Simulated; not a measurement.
**How much do the gradients of Sr3SnO depend on the method?**

Cell: a COD entry, whose atoms a relaxation with PBE at fixed cell left in place.

```
CELL_PARAMETERS angstrom
5.12000 0.00000 0.00000
0.00000 5.12000 0.00000
0.00000 0.00000 5.12000
ATOMIC_POSITIONS crystal
Sr 0.00000 0.50000 0.50000
Sr 0.50000 0.00000 0.50000
Sr 0.50000 0.50000 0.00000
Sn 0.00000 0.00000 0.00000
O 0.50000 0.50000 0.50000
```

Atom numbers follow the list; atoms alike are taken as one site, whose name carries the number of the first.

First run. The numbers come from a DFT calculation (PBE, plane waves and PAW, scalar-relativistic, 420 eV cutoff, Γ-centred 9×9×9 k-points, Fermi–Dirac smearing 0.05 eV).

| site | atom | V_zz (10²¹ V/m²) | η |
| --- | --- | --- | --- |
| Sr | 1 | -6.82 | 0.00 |

Second run. The same atoms and settings, except that the functional is r2SCAN and the cutoff is 500 eV.

(1) Given the first result, estimate the second.

Answers

(1) 

```json
{"site": "Sr", "atom": "1", "V_zz": "-6.80", "η": "0.00", "change of V_zz": "+0.02"}
```

No V_zz moves by more than 0.02. Sites without a gradient aren't listed.

With no gap above 0.1 eV, as in a metal, the gradients can converge slowly in k. Without spin–orbit coupling (the program notes it for Sr) the gradients can shift by some per cent, and by up to a factor of two, as the program warns.

Of two timed runs behind this (inputs of 5 atoms), the shorter needed 7.6 s of wall time and the longer 12 s, on 4 threads of Intel Xeon Platinum 8259CL (Skylake/Cascade Lake). Launch command: `dft run input.yaml --threads 4 --pin off --max-ram 8192MiB --backend cpu --events-out ev --progress --plain --runs-dir out`. The hosts were shared, so the times are rough. The program was a development build.
